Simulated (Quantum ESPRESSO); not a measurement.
# HgS (F-43m) in Quantum ESPRESSO: single point with PBEsol

Aim: the single point of HgS with PBEsol.

Program: Quantum ESPRESSO 7.5. These are calculated values, not measurements. Logs are shortened: lines on timing, memory, paths and dates and some standing lists are left out, and cuts for length are marked.

## 1. The structure

It takes space group F-43m (No. 216, cubic). The conventional cell has a = 5.852 Å, b = 5.852 Å, c = 5.852 Å, α = 90.00°, β = 90.00°, γ = 90.00°. Hg (site symmetry -43m) has 4 S at 2.53 Å as nearest neighbours. Around S (site symmetry -43m) lie 4 Hg at 2.53 Å.

Measurements of this composition are mostly on another form, of space group No. 152.

## 2. Single point, PBEsol

Input file scf.in:

```
&CONTROL
  calculation = 'scf'
  prefix = 'pwscf'
  outdir = './tmp'
  pseudo_dir = './pseudo'
/
&SYSTEM
  ibrav = 0
  A = 4.13777675
  nat = 2
  ntyp = 2
  ecutwfc = 66
  nbnd = 20
  occupations = 'smearing'
  smearing = 'fd'
  degauss = 0.00367493
  force_symmorphic = .true.
/
&ELECTRONS
  conv_thr = 4d-10
  electron_maxstep = 120
  mixing_beta = 0.5
/
ATOMIC_SPECIES
Hg   200.5920 Hg.upf
S     32.0600 S.upf
CELL_PARAMETERS alat
   0.0000000000    0.7071067814    0.7071067814
   0.7071067814    0.0000000000    0.7071067814
   0.7071067814    0.7071067814    0.0000000000
ATOMIC_POSITIONS alat
Hg     0.0000000000    0.0000000000    0.0000000000
S      1.0606601722    1.0606601722    1.0606601722
K_POINTS automatic
16 16 16 0 0 0
```

Input file nscf.in:

```
&CONTROL
  calculation = 'nscf'
  prefix = 'pwscf'
  outdir = './tmp'
  pseudo_dir = './pseudo'
/
&SYSTEM
  ibrav = 0
  A = 4.13777675
  nat = 2
  ntyp = 2
  ecutwfc = 66
  nbnd = 38
  occupations = 'smearing'
  smearing = 'fd'
  degauss = 0.00367493
  force_symmorphic = .true.
/
&ELECTRONS
  conv_thr = 1d-08
  diago_full_acc = .true.
  diago_thr_init = 1d-06
/
ATOMIC_SPECIES
Hg   200.5920 Hg.upf
S     32.0600 S.upf
CELL_PARAMETERS alat
   0.0000000000    0.7071067814    0.7071067814
   0.7071067814    0.0000000000    0.7071067814
   0.7071067814    0.7071067814    0.0000000000
ATOMIC_POSITIONS alat
Hg     0.0000000000    0.0000000000    0.0000000000
S      1.0606601722    1.0606601722    1.0606601722
K_POINTS automatic
16 16 16 0 0 0
```

Potentials or basis: PseudoDojo 0.4.1 SR PBEsol standard.

Started as:

```bash
> OMP_NUM_THREADS=1 pw.x -in scf.in > scf.out
> OMP_NUM_THREADS=1 pw.x -in nscf.in > nscf.out
```

scf.out:

```text
This program is part of the open-source Quantum ESPRESSO suite
     for quantum simulation of materials; please cite
[... 9 lines left out ...]
     --------------------
     sticks:   dense  smooth     PW     G-vecs:    dense   smooth      PW
     Sum        1111    1111    337                24357    24357    4015

     Using Slab Decomposition

     bravais-lattice index     =            0
     lattice parameter (alat)  =       7.8193  a.u.
     unit-cell volume          =     338.0514 (a.u.)^3
     number of atoms/cell      =            2
     number of atomic types    =            2
     number of electrons       =        26.00
     number of Kohn-Sham states=           20
     kinetic-energy cutoff     =      66.0000  Ry
     charge density cutoff     =     264.0000  Ry
     scf convergence threshold =      4.0E-10
     mixing beta               =       0.5000
     number of iterations used =            8  plain     mixing
     Exchange-correlation= PBESOL
                           (   1   4  10   8   0   0   0)

     celldm(1)=   7.819265  celldm(2)=   0.000000  celldm(3)=   0.000000
     celldm(4)=   0.000000  celldm(5)=   0.000000  celldm(6)=   0.000000

     crystal axes: (cart. coord. in units of alat)
               a(1) = (   0.000000   0.707107   0.707107 )
               a(2) = (   0.707107   0.000000   0.707107 )
               a(3) = (   0.707107   0.707107   0.000000 )

     reciprocal axes: (cart. coord. in units 2 pi/alat)
               b(1) = ( -0.707107  0.707107  0.707107 )
               b(2) = (  0.707107 -0.707107  0.707107 )
               b(3) = (  0.707107  0.707107 -0.707107 )

     PseudoPot. # 1 for Hg read from file:
     Hg.upf
     Pseudo is Norm-conserving + core correction, Zval = 20.0
     Generated using ONCVPSP code by D. R. Hamann
     Using radial grid of 1246 points,  7 beta functions with:
                l(1) =   0
                l(2) =   0
                l(3) =   1
                l(4) =   1
                l(5) =   2
                l(6) =   2
                l(7) =   3

     PseudoPot. # 2 for S  read from file:
     S.upf
     Pseudo is Norm-conserving + core correction, Zval =  6.0
     Generated using ONCVPSP code by D. R. Hamann
     Using radial grid of 1146 points,  6 beta functions with:
                l(1) =   0
                l(2) =   0
                l(3) =   1
                l(4) =   1
                l(5) =   2
                l(6) =   2

     atomic species   valence    mass     pseudopotential
     Hg               20.00   200.59200     Hg( 1.00)
     S                 6.00    32.06000     S ( 1.00)

     24 Sym. Ops. (no inversion) found

   Cartesian axes

     site n.     atom                  positions (alat units)
         1        Hg     tau(   1) = (   0.0000000   0.0000000   0.0000000  )
         2        S      tau(   2) = (   1.0606602   1.0606602   1.0606602  )

     number of k points=   145  Fermi-Dirac smearing, width (Ry)=  0.0037

     Number of k-points >= 100: set verbosity='high' to print them.

     Dense  grid:    24357 G-vectors     FFT dimensions: (  45,  45,  45)

     Initial potential from superposition of free atoms

     starting charge      25.9999, renormalised to      26.0000
     Starting wfcs are   14 randomized atomic wfcs +    6 random wfcs

     Self-consistent Calculation

     iteration #  1     ecut=    66.00 Ry     beta= 0.50
     Davidson diagonalization with overlap
     ethr =  1.00E-02,  avg # of iterations =  5.7

     Threshold (ethr) on eigenvalues was too large:
     Diagonalizing with lowered threshold

     Davidson diagonalization with overlap
     ethr =  3.79E-04,  avg # of iterations =  2.8

     total energy              =    -355.13450499 Ry
     estimated scf accuracy    <       0.09830732 Ry

     iteration #  2     ecut=    66.00 Ry     beta= 0.50
     Davidson diagonalization with overlap
     ethr =  3.78E-04,  avg # of iterations =  2.3

     total energy              =    -355.16281511 Ry
     estimated scf accuracy    <       0.01494740 Ry

     iteration #  3     ecut=    66.00 Ry     beta= 0.50
     Davidson diagonalization with overlap
     ethr =  5.75E-05,  avg # of iterations =  3.0

     total energy              =    -355.16525262 Ry
     estimated scf accuracy    <       0.00088336 Ry

     iteration #  4     ecut=    66.00 Ry     beta= 0.50
     Davidson diagonalization with overlap
     ethr =  3.40E-06,  avg # of iterations =  5.1

     total energy              =    -355.16531487 Ry
     estimated scf accuracy    <       0.00001932 Ry

     iteration #  5     ecut=    66.00 Ry     beta= 0.50
     Davidson diagonalization with overlap
     ethr =  7.43E-08,  avg # of iterations =  2.0

     total energy              =    -355.16531850 Ry
     estimated scf accuracy    <       0.00000132 Ry

     iteration #  6     ecut=    66.00 Ry     beta= 0.50
     Davidson diagonalization with overlap
     ethr =  5.08E-09,  avg # of iterations =  2.0

     total energy              =    -355.16531862 Ry
     estimated scf accuracy    <       0.00000006 Ry

     iteration #  7     ecut=    66.00 Ry     beta= 0.50
     Davidson diagonalization with overlap
     ethr =  2.36E-10,  avg # of iterations =  2.0

     total energy              =    -355.16531864 Ry
     estimated scf accuracy    <       0.00000001 Ry

     iteration #  8     ecut=    66.00 Ry     beta= 0.50
     Davidson diagonalization with overlap
     ethr =  4.03E-11,  avg # of iterations =  2.0

     total energy              =    -355.16531864 Ry
     estimated scf accuracy    <          9.9E-10 Ry

     iteration #  9     ecut=    66.00 Ry     beta= 0.50
     Davidson diagonalization with overlap
     ethr =  3.79E-12,  avg # of iterations =  2.0

     End of self-consistent calculation

     Number of k-points >= 100: set verbosity='high' to print the bands.

     the Fermi energy is     8.3598 ev

!    total energy              =    -355.16531865 Ry
     estimated scf accuracy    <          2.3E-10 Ry
     smearing contrib. (-TS)   =      -0.00001315 Ry
     internal energy E=F+TS    =    -355.16530550 Ry

     The total energy is F=E-TS. E is the sum of the following terms:
     one-electron contribution =    -201.60477743 Ry
     hartree contribution      =     105.78201207 Ry
     xc contribution           =     -61.16541717 Ry
     ewald contribution        =    -198.17712297 Ry

     convergence has been achieved in   9 iterations

=------------------------------------------------------------------------------=
   JOB DONE.
=------------------------------------------------------------------------------=
```

It took 5.4 min on 1 thread of Arm Neoverse V2, shared host; peak memory 0.19 GiB.

What came out:

```yaml
Band_gap_on_the_k_mesh_mean-field_level: none (metal or under the smearing width)
```
